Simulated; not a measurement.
# Cu2As: the cost of one run

Computed with an electronic-structure code (DFT, levels as named, plane waves, PAW, unless a step's input says otherwise).

### Step 1. The structure to begin with

The structure is tetragonal, space group P4/nmm (No. 129). The conventional cell has a = 3.788 Å, b = 3.788 Å, c = 5.942 Å, α = 90.00°, β = 90.00°, γ = 90.00°. Around Cu (site symmetry -4m2) lie 4 As at 2.56 Å and 8 Cu at 2.61 to 2.68 Å. Cu (site symmetry 4mm) has 5 As at 2.41 to 2.68 Å and 4 Cu at 2.61 Å as nearest neighbours. As (site symmetry 4mm) is surrounded by 9 Cu at 2.41 to 2.68 Å.

As a file:

```cif
data_structure
_symmetry_space_group_name_H-M 'P4/nmm:1'
_symmetry_Int_Tables_number 129
_cell_length_a 3.7880
_cell_length_b 3.7880
_cell_length_c 5.9420
_cell_angle_alpha 90.000
_cell_angle_beta 90.000
_cell_angle_gamma 90.000
_cell_volume 85.26
loop_
_atom_site_label
_atom_site_type_symbol
_atom_site_symmetry_multiplicity
_atom_site_Wyckoff_symbol
_atom_site_fract_x
_atom_site_fract_y
_atom_site_fract_z
_atom_site_occupancy
Cu1 Cu 2 a 0.00000 0.00000 0.00000 1
Cu2 Cu 2 c 0.00000 0.50000 0.30300 1
As1 As 2 c 0.00000 0.50000 0.70900 1
```

### Step 2. PBE: cell and atoms

Input file input.yaml:

```yaml
crystal:
  lattice:
    - [3.788, 0.0, 0.0]
    - [0.0, 3.788, 0.0]
    - [0.0, 0.0, 5.942]
  atoms:
    - { symbol: Cu, position: [0.0, 0.0, 0.0] }
    - { symbol: Cu, position: [0.5, 0.5, 0.0] }
    - { symbol: Cu, position: [0.0, 0.5, 0.303] }
    - { symbol: Cu, position: [0.5, 0.0, 0.697] }
    - { symbol: As, position: [0.0, 0.5, 0.709] }
    - { symbol: As, position: [0.5, 0.0, 0.291] }
  symmetry: { tolerance: 0.0003 }
hamiltonian:
  xc: pbe
  pseudopotentials: { kind: paw, paw: { folder: soft_1 } }
basis:
  ecutwfc: 420
magnetization:
  spin_polarized: false
scf:
  occupations: { method: fermi_dirac, width: 0.1 }
kpoints:
  mp_grid: { grid: [8, 8, 6], shift: [0, 0, 0] }
output:
  forces: true
  stress: true
  eigenvalues: true
relax:
  max_steps: 60
  cell: {}
```

The run is started by

```bash
> dft run input.yaml --threads 2 --pin off --max-ram 5632MiB --backend cpu --events-out ev --progress --plain --runs-dir out
```

**Question.** How long does this run take on 2 threads of Arm Neoverse V2, shared host, and how much memory does it need?

About 56 s, with a peak of 0.55 GiB.
